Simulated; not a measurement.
# SiC: the equilibrium cell

Aim: relax the cell and atoms of SiC.

Computed with an electronic-structure code (DFT r2SCAN, scalar-relativistic, plane waves, PAW, unless a step's input says otherwise).

**The experiment to reproduce.**

The hexagonal space group P6₃mc covers several stackings of SiC, so each value below belongs to the polytype named.

For 6H at 292 K, polarised infrared reflectance puts the E1(TO) mode at 797.5 cm⁻¹ and the LO mode for E ⊥ c at a wavelength of 10.26 µm [2]. The TO value is a one-oscillator fit to a gray crystal, with reflectance scaled to a 97% maximum; the colour is linked to impurities that should not affect the main band [2].

For E ∥ c, A1(TO) is fitted at 787.8 cm⁻¹; its position is hard to constrain but clearly below that for E ⊥ c [2]. The corresponding A1(LO) is 966.9 cm⁻¹ with one oscillator and 968.9 cm⁻¹ with four [2]. Compiled 6H dielectric constants along c are 10.03 (static) and 6.70 (high-frequency) [3]. Their ratio, about 1.5, matches the squared LO/TO frequency ratio; this is a consistency check rather than independent support, since static constants of SiC are commonly derived from phonon frequencies by this very relation.

The four-oscillator fit adds weak features at 836.0 (broad), 883.7 and 888.5 cm⁻¹; the source suggests that impurities are connected with the strength of the folded modes [2]. A synthetic moissanite gem shows a further weak mode at 970.0 cm⁻¹ for E ⊥ c, which the source finds consistent with zone folding [2].

Hard X-ray photoemission from n-type 4H wafers, through about 10 nm of annealed SiO₂ on the Si face, gives C 1s at 282.7 eV, alike for four annealing atmospheres [6]. For the N₂-annealed sample, Si 1s lies at 1840.5 ± 0.1 eV, and Si 2s at 151.8 and 151.9 ± 0.1 eV with 6 and 4 keV photons [6]. These energies depend on the Fermi level, so splittings compare better with theory than absolute positions.

Compiled 6H bond lengths are 1.886 Å (three bonds) and 1.894 Å (along the stacking axis) [7]. Compiled cyclotron-resonance masses for 6H are 0.66 ± 0.02 (perpendicular) and 1.85 ± 0.03 m₀ (parallel) for holes, and 0.48 ± 0.02 m₀ for electrons (perpendicular) [8].

The compiled 6H indirect gap, 3.02 eV, is labelled room temperature [4] but matches the known low-temperature excitonic gap. Zero-point motion and exciton binding both place such an edge below a static quasiparticle gap.

Raman lines of a natural 6H grain from siliceous breccia include A1(LO) at 963.0 ± 0.3 cm⁻¹, below both infrared results, and E2(TO) at 762.0 and 783.0 ± 0.3 cm⁻¹ [1]. The E2 lines are unusual, lying some 5 cm⁻¹ below their customary positions.

Several compiled values are doubtful. The 4H c axis of 10.053 Å [3] is roughly 0.3% short. The 6H expansion along a, 4.3 × 10⁻⁶ /K [5], is too high for room temperature, where about 3 × 10⁻⁶ /K is usual. The 4H exciton binding energy of 35 meV [9] compares with a usual 20 meV. The 6H "optical phonon energy" of 0.104 eV [10] falls between the zone-centre TO and LO energies and represents neither.

Sources

[1] "Insight into the structural, elastic and electronic properties of a new orthorhombic 6O-SiC polytype" (2020, doi:10.1038/s41598-020-64415-4)
[2] "Optical properties of silicon carbide for astrophysical applications I. New laboratory infrared reflectance spectra and optical constants" (2008, arXiv:0803.1210)
[3] a printed reference work, on basic parameters of silicon carbide polytypes
[4] a printed reference work, on semiconductor band gaps, excitons and lattice parameters
[5] a printed reference work, on material properties of III-nitride semiconductors and SiC
[6] "Effects of nitridation on SiC/SiO$_2$ structures studied by hard X-ray photoelectron spectroscopy" (2019, arXiv:1912.06592)
[7] a printed reference work, on structural, mechanical and thermal properties of silicon carbide polytypes
[8] a printed reference work, on effective masses and transport in group IV semiconductors
[9] a printed reference work, on zinc oxide ultraviolet photodetectors and wide-gap semiconductors
[10] a printed reference work, on MESFET devices and semiconductor material properties

The values used for the comparison:

From a printed reference work, textbook, for a bulk crystal of SiC at 300 K: lattice constant a 3.0806 Å; lattice constant c 15.1173 Å.

The runs below are set against these values where they give the same quantity.

**1. The structure to begin with**

The structure is hexagonal, space group P6_3mc (No. 186). Conventional cell: a = 3.077 Å, b = 3.077 Å, c = 15.098 Å, α = 90.00°, β = 90.00°, γ = 120.00°. Si (site symmetry 3m) has 4 C at 1.88 to 1.89 Å as nearest neighbours. Si (site symmetry 3m) is surrounded by 4 C at 1.89 Å. C (site symmetry 3m) has 4 Si at 1.88 to 1.89 Å as nearest neighbours. C (site symmetry 3m) has 4 Si at 1.89 Å as nearest neighbours.

As a file:

```xyz
12
Lattice="3.0766 0.0000 0.0000 -1.5383 2.6644 0.0000 0.0000 0.0000 15.0981" Properties=species:S:1:pos:R:3 pbc="T T T"
Si    0.0000    1.7763   12.5765
Si    1.5383    0.8881    5.0275
Si    1.5383    0.8881   10.0629
Si    0.0000    1.7763    2.5138
Si    0.0000    0.0000    7.5450
Si    0.0000    0.0000   15.0940
C     0.0000    0.0000   13.2013
C     0.0000    0.0000    5.6522
C     0.0000    1.7763   10.6894
C     1.5383    0.8881    3.1404
C     1.5383    0.8881    8.1759
C     0.0000    1.7763    0.6269
```

Source of the structure: the Materials Project (structure only).

**2. Quick check of gap, pressure and forces**

The input, input.yaml:

```yaml
crystal:
  lattice:
    - [3.07662101, 0.0, 0.0]
    - [-1.53831051, 2.66443195, 0.0]
    - [0.0, 0.0, 15.09808432]
  atoms:
    - { symbol: Si, position: [0.33333333, 0.66666667, 0.83298615] }
    - { symbol: Si, position: [0.66666667, 0.33333333, 0.33298615] }
    - { symbol: Si, position: [0.66666667, 0.33333333, 0.6665006] }
    - { symbol: Si, position: [0.33333333, 0.66666667, 0.1665006] }
    - { symbol: Si, position: [0.0, 0.0, 0.49972942] }
    - { symbol: Si, position: [0.0, 0.0, 0.99972942] }
    - { symbol: C, position: [0.0, 0.0, 0.87436641] }
    - { symbol: C, position: [0.0, 0.0, 0.37436641] }
    - { symbol: C, position: [0.33333333, 0.66666667, 0.70799678] }
    - { symbol: C, position: [0.66666667, 0.33333333, 0.20799678] }
    - { symbol: C, position: [0.66666667, 0.33333333, 0.54152164] }
    - { symbol: C, position: [0.33333333, 0.66666667, 0.04152164] }
basis:
  ecutwfc: 500
kpoints:
  mp_grid: { grid: [6, 6, 2] }
hamiltonian:
  xc: r2scan
scf:
  occupations: { method: gaussian, width: 0.1 }
output:
  forces: true
  stress: true
  eigenvalues: true
```

Command:

```
> dft run input.yaml --threads 8 --pin off --max-ram 20480MiB --backend cpu --events-out ev --progress --plain --runs-dir out
```

Output, cut to the lines that bear on the results:

```text
[...]
SCF converged after 8 iterations
Free energy (F): -5347.976469 eV
[...]
E sigma→0 (E₀):  -5347.976469 eV
Fermi energy:    10.643602 eV
[...]
--- Forces (eV/Å), atoms counted from 1 ---
  atom   1  Si     0.00000000    -0.00000000     0.00534870
  atom   2  Si    -0.00000000     0.00000000     0.00534870
  atom   3  Si     0.00000000    -0.00000000     0.00442587
  atom   4  Si    -0.00000000     0.00000000     0.00442587
  atom   5  Si     0.00000000    -0.00000000    -0.00229898
  atom   6  Si     0.00000000     0.00000000    -0.00229898
  atom   7  C     -0.00000000     0.00000000    -0.00357472
  atom   8  C      0.00000000    -0.00000000    -0.00357472
[...]
--- Stress (GPa, compression-positive) ---
        0.472701      -0.000000       0.000000
       -0.000000       0.472701      -0.000000
        0.000000       0.000000       0.305652
  P = ⅓ Tr σ = 0.4170 GPa (4.170 kbar)
--- Band table (eV; the first three rows and the last of 14) ---
[...]
```

Run time: 7.7 s. Hardware: 8 threads of AMD EPYC (Zen 3), shared host; peak memory 0.72 GiB.

The probe gives pressure 0.4 GPa, largest force 0.01 eV/Å, gap on this mesh 2.39 eV. The gap decides the next run's mesh: 12×12×2 points and a smearing of 0.02 eV.

(Continued in part 2 of 2.)
